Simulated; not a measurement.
# BaS: the crystal squeezed far

Aim: compress BaS step by step, far beyond the usual range, and follow pressure and electronic structure. Methods of the runs shown: PAW. Its runs: atoms relaxed at the given volume (PAW); volume scaled by 1 (PAW); atoms relaxed at 0.9 of the volume (PAW); volume scaled by 0.9 (PAW); atoms relaxed at 0.7 of the volume (PAW); volume scaled by 0.7 (PAW); atoms relaxed at 0.55 of the volume (PAW); volume scaled by 0.55 (PAW).

Program: an electronic-structure code. Level of theory: DFT, LDA, PAW with the program's default frozen-core files, scalar-relativistic. These are calculated values, not measurements.

**Experimental background.**

Barium sulfide (BaS), rock-salt phase: experimental values

The values concern crystalline BaS in the rock-salt structure (Fm-3m), the stable form at ambient pressure. All except the X-ray emission energy are compiled in reference works and serve as general benchmarks, not as fine tests.

The cubic cell edge is 6.3875 Å at 294.15 K [5]; other compiled values are 6.384 Å [3] and 6.39 Å [4]. Thermal expansion makes the room-temperature edge larger than that of a static lattice at zero kelvin, by roughly 0.01–0.02 Å, and zero-point motion adds a smaller expansion. The compiled density is 4.25 g/cm³ [14], slightly below the value of about 4.3 g/cm³ that the cell edge implies.

The standard enthalpy of formation from the elements is −460.2 kJ/mol at 298 K [7], also compiled as −460 kJ/mol [8] and −460.0 kJ/mol [9]. The standard entropy is 78.2 ± 1.3 J/(K mol) at 298 K [1], with the same central value in a second work [2]. The molar heat capacity Cp is 49.4 J/(K mol) at 298.15 K [12].

At 2 K, the indirect gap from the valence band at Γ to the conduction band at X is 3.806 eV, and the direct gaps are 3.941 eV at X and 5.229 eV at Γ [3]. These are optical energies, probably of excitonic structures, so the corresponding quasiparticle gaps should be somewhat larger. A band gap of 3.78 eV is also compiled [11]. The excitonic absorption edge, read at the point of maximum slope, lies at approximately 4 eV [10]. Exciton binding places such an edge below the corresponding quasiparticle gap, and zero-point motion is expected to lower it further relative to a static-lattice calculation.

For the infrared-active mode, one work gives TO and LO wavenumbers of 158 and 230 cm⁻¹ [6], another 150 and 246 cm⁻¹ from infrared reflection [3]. The LO–TO splitting is thus 72 or 96 cm⁻¹. The static dielectric constant from infrared reflection is 11.3 [3].

In soft X-ray emission at the S L2,3 edge, a feature at about 147.1 ± 0.1 eV is assigned to emission involving bands derived from Ba 5p, after alignment of the measured and calculated energy scales [15]. The sample was commercial 99.7% powder, pressed on carbon tape and handled without air exposure. This is an absolute emission energy, not a depth below the valence band maximum.

Three values call for caution. A doublet splitting of 0.17 eV at the absorption edge is ascribed to the Γ exciton [10], but the edge lies near the direct gap at X, far below that at Γ, so the label is doubtful. An old cohesive energy of 226 kcal/mol, relative to neutral atoms [16], exceeds the roughly 220 kcal/mol implied by the formation enthalpy and usual atomization data. The dielectric constant of 19.27 at 1 MHz [13] is an old value, well above the later 11.3, and is unsuitable as a benchmark.

Sources

[1] a printed reference work, on thermochemical data of barium and beryllium compounds
[2] a printed reference work, on standard thermodynamic properties of inorganic substances
[3] a printed reference work, on optical properties of alkaline earth chalcogenide phosphors
[4] a printed reference work, on common cubic crystal structures and lattice constants
[5] a printed reference work, on lattice parameters of rock-salt type crystals
[6] a printed reference work, on refractive indices and optical phonon modes of crystals
[7] a printed reference work, on standard thermochemical data of inorganic substances
[8] a printed reference work, on thermodynamic functions of common elements and compounds
[9] a printed reference work, on standard thermodynamic data of inorganic compounds
[10] a printed reference work, on vacuum ultraviolet spectra of alkaline-earth sulphides
[11] a printed reference work, on electroluminescence in alkaline earth sulphide phosphors
[12] a printed reference work, on standard thermochemical properties of inorganic substances
[13] a printed reference work, on properties of refractory silicides, sulfides and tellurides
[14] a printed reference work, on physical properties of inorganic compounds
[15] "Satellite-Dominated Sulfur L2,3 X-ray Emission of Alkaline Earth Metal Sulfides" (2023, doi:10.1021/acsomega.2c07228)
[16] a printed reference work, on cohesive energies of ionic crystals

This is context; the session makes no direct comparison.

## (1) The starting structure

The structure is cubic, space group Fm-3m (No. 225). The conventional cell has a = 6.451 Å, b = 6.451 Å, c = 6.451 Å, α = 90.00°, β = 90.00°, γ = 90.00°. Ba (site symmetry m-3m) is surrounded by 6 S at 3.23 Å. S (site symmetry m-3m) is surrounded by 6 Ba at 3.23 Å.

Coordinates:

```cif
data_structure
_symmetry_space_group_name_H-M 'P 1'
_symmetry_Int_Tables_number 1
_cell_length_a 4.5618
_cell_length_b 4.5618
_cell_length_c 4.5618
_cell_angle_alpha 60.000
_cell_angle_beta 60.000
_cell_angle_gamma 60.000
_cell_volume 67.13
loop_
_atom_site_label
_atom_site_type_symbol
_atom_site_fract_x
_atom_site_fract_y
_atom_site_fract_z
_atom_site_occupancy
Ba1 Ba 0.00000 0.00000 0.00000 1
S1 S 0.50000 0.50000 0.50000 1
```

Whether this phase is the stable one at these pressures isn't tested.

Atoms are numbered in the order of the input: Ba1, S2.

## (2) Atoms relaxed at the given volume, PAW

input.yaml

```yaml
crystal:
  lattice:
    - [0.0, 3.225675618, 3.225675618]
    - [3.225675618, 0.0, 3.225675618]
    - [3.225675618, 3.225675618, 0.0]
  atoms:
    - { symbol: Ba, position: [0.0, 0.0, 0.0] }
    - { symbol: S, position: [0.5, 0.5, 0.5] }
kpoints:
  mp_grid: { grid: [8, 8, 8] }
scf:
  occupations: { method: fermi_dirac, width: 0.03 }
hamiltonian:
  xc: lda
  pseudopotentials: { kind: paw }
output:
  forces: true
  stress: true
relax:
  f_tol: 0.01
  max_steps: 30
```

Run with:

```bash
$ dft run input.yaml --threads 1 --pin off --max-ram 2048MiB --backend cpu --events-out ev --progress --plain --runs-dir out
```

The log of the run, shortened:

```text
Warning: output.stress: scf.convergence.dr2_threshold = 1e-7 eV (the SCF's general default) is looser than the 2e-10 eV advised for a printed stress (1e-10 eV for each atom of the cell: 2). What an SCF threshold leaves in a stress goes as its square root, and in the free energy as the [...]
Pseudopotentials: kind: paw
Pseudopotential: Ba, paw, valence charge 10, recommended cutoff 420 eV (normal)
Pseudopotential: S, paw, valence charge 6, recommended cutoff 420 eV (normal)
Functional definition: SPW92
[...]
Crystal: 2 atoms, lattice volume = 67.126 Å³
Basis set: ecut = 420 eV, 1363 PW (Γ)
Bands: 12, of which v1, the nominal top of the filled ones, is band 8 counted from 1 (7 counted from 0)
Symmetry: 48 space group operations
Space group: Fm-3m (ITA 225), of the structure as read, at distance tolerance 4.1e-5 Å
k-points: 29 of 512
[...]
SCF iter   1: F=—  HF=-6653.403304 eV  |F-HF|=—  |Δ(HF+E_count)|=         —  Δρ=5.34e-3  dr2=3.34e-2  ethr=1.77e-3  ⟨swp⟩=9.8  Hψ=2976  notcnv=0
[...]
SCF iter   6: F=-6653.393199 eV  HF=-6653.393199 eV  |F-HF|=1.57e-8  |Δ(HF+E_count)|=   1.58e-8  Δρ=4.23e-6  dr2=2.23e-8  ethr=6.25e-10  ⟨swp⟩=4.6  Hψ=1220  notcnv=0
[...]
relax step   1: F+E_penalty+E_count = -6653.39319944 eV  Δ(F+E_penalty+E_count) = +0.000e0 eV  max|allowed force component| = 9.861e-30 eV/Å  Δτ_max = 0.0000 Å  (6 SCF iters, accepted)
SCF converged after 6 iterations
Free energy (F): -6653.393199 eV
[...]
E sigma→0 (E₀):  -6653.393199 eV
Fermi energy:    6.288208 eV
[...]
--- Forces (eV/Å), atoms counted from 1 ---
  atom   1  Ba    -0.00000000     0.00000000     0.00000000
  atom   2  S      0.00000000    -0.00000000     0.00000000
[...]
--- Stress (GPa, compression-positive) ---
       -3.565055       0.000000      -0.000000
        0.000000      -3.565055       0.000000
        0.000000       0.000000      -3.565055
  P = ⅓ Tr σ = -3.5651 GPa (-35.651 kbar)
--- Relaxed structure (1 steps of the walk, 1 accepted, 0 SCFs on fresh bases) ---
  F+E_penalty+E_count = -6653.39319944 eV   max|allowed force component| = 9.861e-30 eV/Å
  atoms:
    - { symbol: Ba, position: [0.0, 0.0, 0.0] }
    - { symbol: S, position: [0.49999999999999994, 0.49999999999999994, 0.49999999999999994] }
```

It took 0.96 s on 1 thread of Intel Xeon 6975P-C (Granite Rapids), shared host; peak memory 0.36 GiB.

Symmetry fixes every atom, so the forces vanish and nothing can move.

## (3) Volume scaled by 1, PAW

Changes to input.yaml since step 2:

```diff
@@ -10,2 +10,13 @@
   mp_grid: { grid: [8, 8, 8] }
+  band_path:
+    path:
+      - [0.0, 0.0, 0.0]
+      - [0.5, 0.0, 0.5]
+      - [0.625, 0.25, 0.625]
+      - [0.375, 0.375, 0.75]
+      - [0.0, 0.0, 0.0]
+      - [0.5, 0.5, 0.5]
+      - [0.5, 0.25, 0.75]
+      - [0.5, 0.0, 0.5]
+    npoints: 6
 scf:
@@ -18,4 +29,7 @@
   stress: true
-relax:
-  f_tol: 0.01
-  max_steps: 30
+  eigenvalues: true
+  populations: true
+  write_density: true
+  write_potential: true
+  elf: true
+  volumetric_format: npy
```

Run with:

```bash
$ dft run input.yaml --threads 1 --pin off --max-ram 2048MiB --backend cpu --events-out ev --progress --plain --runs-dir out
```

The log of the run, shortened:

```text
[...]
[... 4 set-up lines as earlier in the session ...]
[...]
Crystal: 2 atoms, lattice volume = 67.126 Å³
Basis set: ecut = 420 eV, 1363 PW (Γ)
Bands: 12, of which v1, the nominal top of the filled ones, is band 8 counted from 1 (7 counted from 0)
[... 2 set-up lines as earlier in the session ...]
k-points: 29 of 512
[...]
SCF iter   1: F=—  HF=-6653.403305 eV  |F-HF|=—  |Δ(HF+E_count)|=         —  Δρ=5.34e-3  dr2=3.34e-2  ethr=1.77e-3  ⟨swp⟩=9.8  Hψ=2976  notcnv=0
[...]
SCF iter   6: F=-6653.393199 eV  HF=-6653.393199 eV  |F-HF|=1.57e-8  |Δ(HF+E_count)|=   1.59e-8  Δρ=4.23e-6  dr2=2.24e-8  ethr=6.25e-10  ⟨swp⟩=9.6  Hψ=2737  notcnv=0
[...]
NSCF: frozen V_eff on 43 k-points
SCF converged after 6 iterations
Free energy (F): -6653.393199 eV
[...]
E sigma→0 (E₀):  -6653.393199 eV
Fermi energy:    6.288208 eV
[...]
--- Forces (eV/Å), atoms counted from 1 ---
  atom   1  Ba    -0.00000000     0.00000000     0.00000000
  atom   2  S      0.00000000     0.00000000     0.00000000
[...]
--- Stress (GPa, compression-positive) ---
       -3.565054       0.000000      -0.000000
        0.000000      -3.565054      -0.000000
       -0.000000       0.000000      -3.565054
  P = ⅓ Tr σ = -3.5651 GPa (-35.651 kbar)
--- Band table (eV; the first three rows and the last of 29) ---
  k-point 0: bands = ["-20.8123", "-5.8152", "-5.8152", "-5.8152", "-4.9676", "5.2568", "5.2568", "5.2568", "8.4924", "9.0536", "9.0536", "9.0536"]
[...]
--- Löwdin populations: 2 sites ---
  site symbol       q [e]
     0     Ba      8.4181
     1      S      7.2824
  spilling = 0.018719 (of n_electrons = 16.000000)
```

Wall time 1.4 s (1 thread of Intel Xeon 6975P-C (Granite Rapids), shared host); peak memory 0.36 GiB.

This run gives: pressure -3.57 GPa; gap 2.05 eV, indirect from Γ to X.

At the corners of the path (eV, zero at the valence-band top):

```csv
point,band 5,band 6,band 7,band 8,band 9,band 10,band 11
Γ,-10.22,0.00,0.00,0.00,3.24,3.80,3.80
X,-10.12,-0.50,-0.13,-0.13,2.05,5.74,5.88
U,-9.68,-0.91,-0.55,-0.51,3.17,5.67,6.39
K,-9.68,-0.91,-0.55,-0.51,3.17,5.67,6.39
Γ,-10.22,0.00,0.00,0.00,3.24,3.80,3.80
L,-9.08,-1.88,-0.99,-0.99,5.25,5.39,6.17
W,-9.64,-1.05,-0.47,-0.47,4.10,4.10,6.11
X,-10.12,-0.50,-0.13,-0.13,2.05,5.74,5.88
```

The fields are shown in the conventional cell of this run's space group, carried over from its grid by interpolation.

Density in a lattice plane of the grid's cell (edges 6.45 and 6.45 Å, at 0.000 of the third edge), which holds Ba and S.

Values in e/Å³, 12 rows by 12 columns:
```
1.24 1.27 0.38 0.11 0.30 0.90 1.07 0.90 0.30 0.11 0.38 1.27
0.62 0.38 0.10 0.05 0.12 0.30 0.44 0.30 0.12 0.05 0.10 0.38
0.15 0.11 0.05 0.03 0.05 0.11 0.15 0.11 0.05 0.03 0.05 0.11
0.44 0.30 0.12 0.05 0.10 0.38 0.62 0.38 0.10 0.05 0.12 0.30
1.07 0.90 0.30 0.11 0.38 1.27 1.24 1.27 0.38 0.11 0.30 0.90
0.01 1.07 0.44 0.15 0.62 1.24 0.18 1.24 0.62 0.15 0.44 1.07
1.07 0.90 0.30 0.11 0.38 1.27 1.24 1.27 0.38 0.11 0.30 0.90
0.44 0.30 0.12 0.05 0.10 0.38 0.62 0.38 0.10 0.05 0.12 0.30
0.15 0.11 0.05 0.03 0.05 0.11 0.15 0.11 0.05 0.03 0.05 0.11
0.62 0.38 0.10 0.05 0.12 0.30 0.44 0.30 0.12 0.05 0.10 0.38
1.24 1.27 0.38 0.11 0.30 0.90 1.07 0.90 0.30 0.11 0.38 1.27
0.18 1.24 0.62 0.15 0.44 1.07 0.01 1.07 0.44 0.15 0.62 1.24
```
Columns run along the first of these edges and rows up along the second, over one cell in 12 and 12 even steps from the bottom left corner. Atoms in the plane (fractional): Ba at (0.00, 0.00), Ba at (0.50, 0.50), S at (0.00, 0.50), S at (0.50, 0.00).

ELF in the same plane.

Values, 12 rows by 12 columns:
```
0.55 0.84 0.62 0.11 0.76 0.84 0.66 0.84 0.76 0.11 0.62 0.84
0.75 0.62 0.17 0.07 0.56 0.76 0.80 0.76 0.56 0.07 0.17 0.62
0.13 0.11 0.07 0.03 0.07 0.11 0.13 0.11 0.07 0.04 0.07 0.11
0.80 0.76 0.56 0.07 0.17 0.62 0.75 0.62 0.17 0.07 0.56 0.76
0.66 0.84 0.76 0.11 0.62 0.84 0.55 0.84 0.62 0.11 0.76 0.84
0.00 0.66 0.80 0.13 0.75 0.55 0.05 0.55 0.75 0.13 0.80 0.66
0.66 0.84 0.76 0.11 0.62 0.84 0.55 0.84 0.62 0.11 0.76 0.84
0.80 0.76 0.56 0.07 0.17 0.62 0.75 0.62 0.17 0.07 0.56 0.76
0.13 0.11 0.07 0.04 0.07 0.11 0.13 0.11 0.07 0.03 0.07 0.11
0.75 0.62 0.17 0.07 0.56 0.76 0.80 0.76 0.56 0.07 0.17 0.62
0.55 0.84 0.62 0.11 0.76 0.84 0.66 0.84 0.76 0.11 0.62 0.84
0.05 0.55 0.75 0.13 0.80 0.66 0.00 0.66 0.80 0.13 0.75 0.55
```
Columns run along the first of these edges and rows up along the second, over one cell in 12 and 12 even steps from the bottom left corner. Atoms in the plane (fractional): Ba at (0.00, 0.00), Ba at (0.50, 0.50), S at (0.00, 0.50), S at (0.50, 0.00).

Both are smooth fields of the valence electrons: close to the nuclei they are not physical.

Outside the cores ELF peaks at 0.87 in the shell around S, 0.9 Å from S.

## (4) Atoms relaxed at 0.9 of the volume, PAW

input.yaml

```yaml
crystal:
  lattice:
    - [0.0, 3.1143555674, 3.1143555674]
    - [3.1143555674, 0.0, 3.1143555674]
    - [3.1143555674, 3.1143555674, 0.0]
  atoms:
    - { symbol: Ba, position: [0.0, 0.0, 0.0] }
    - { symbol: S, position: [0.5, 0.5, 0.5] }
kpoints:
  mp_grid: { grid: [8, 8, 8] }
scf:
  occupations: { method: fermi_dirac, width: 0.03 }
hamiltonian:
  xc: lda
  pseudopotentials: { kind: paw }
output:
  forces: true
  stress: true
  write_density: true
  write_potential: true
  elf: true
  volumetric_format: npy
relax:
  f_tol: 0.01
  max_steps: 30
```

Run with:

```bash
$ dft run input.yaml --threads 1 --pin off --max-ram 2048MiB --backend cpu --events-out ev --progress --plain --runs-dir out
```

The log of the run, shortened:

```text
Warning: output.stress: scf.convergence.dr2_threshold = 1e-7 eV (the SCF's general default) is looser than the 2e-10 eV advised for a printed stress (1e-10 eV for each atom of the cell: 2). What an SCF threshold leaves in a stress goes as its square root, and in the free energy as the [...]
[... 4 set-up lines as earlier in the session ...]
[...]
Crystal: 2 atoms, lattice volume = 60.414 Å³
Basis set: ecut = 420 eV, 1243 PW (Γ)
Bands: 12, of which v1, the nominal top of the filled ones, is band 8 counted from 1 (7 counted from 0)
[... 1 set-up line as earlier in the session ...]
Space group: Fm-3m (ITA 225), of the structure as read, at distance tolerance 3.9e-5 Å
k-points: 29 of 512
[...]
SCF iter   1: F=—  HF=-6653.464299 eV  |F-HF|=—  |Δ(HF+E_count)|=         —  Δρ=5.60e-3  dr2=3.14e-2  ethr=1.77e-3  ⟨swp⟩=9.7  Hψ=2924  notcnv=0
[...]
relax step   1: F+E_penalty+E_count = -6653.45474604 eV  Δ(F+E_penalty+E_count) = +0.000e0 eV  max|allowed force component| = 1.578e-30 eV/Å  Δτ_max = 0.0000 Å  (6 SCF iters, accepted)
NSCF: frozen V_eff on 29 k-points
[...]
SCF converged after 6 iterations
Free energy (F): -6653.454746 eV
[...]
E sigma→0 (E₀):  -6653.454746 eV
Fermi energy:    7.227526 eV
[...]
--- Forces (eV/Å), atoms counted from 1 ---
  atom   1  Ba     0.00000000     0.00000000     0.00000000
  atom   2  S      0.00000000    -0.00000000    -0.00000000
[...]
--- Stress (GPa, compression-positive) ---
        1.089565      -0.000000      -0.000000
       -0.000000       1.089565      -0.000000
        0.000000      -0.000000       1.089565
  P = ⅓ Tr σ = 1.0896 GPa (10.896 kbar)
--- Band table (eV; the first three rows and the last of 29) ---
  k-point 0: bands = ["-19.4501", "-4.4400", "-4.4400", "-4.4400", "-4.0889", "6.2795", "6.2795", "6.2795", "10.0584", "10.0979", "10.0979", "10.0979"]
[...]
--- Relaxed structure (1 steps of the walk, 1 accepted, 0 SCFs on fresh bases) ---
  F+E_penalty+E_count = -6653.45474604 eV   max|allowed force component| = 1.578e-30 eV/Å
  atoms:
    - { symbol: Ba, position: [0.0, 0.0, 0.0] }
    - { symbol: S, position: [0.5, 0.5, 0.5] }
```

Run time: 1.2 s. Hardware: 1 thread of Intel Xeon 6975P-C (Granite Rapids), shared host; peak memory 0.36 GiB.

Symmetry fixes every atom, so the forces vanish and nothing can move.

Read from it: pressure 1.09 GPa; gap on the k mesh 1.88 eV.

(Part 1 of 2 ends here.)
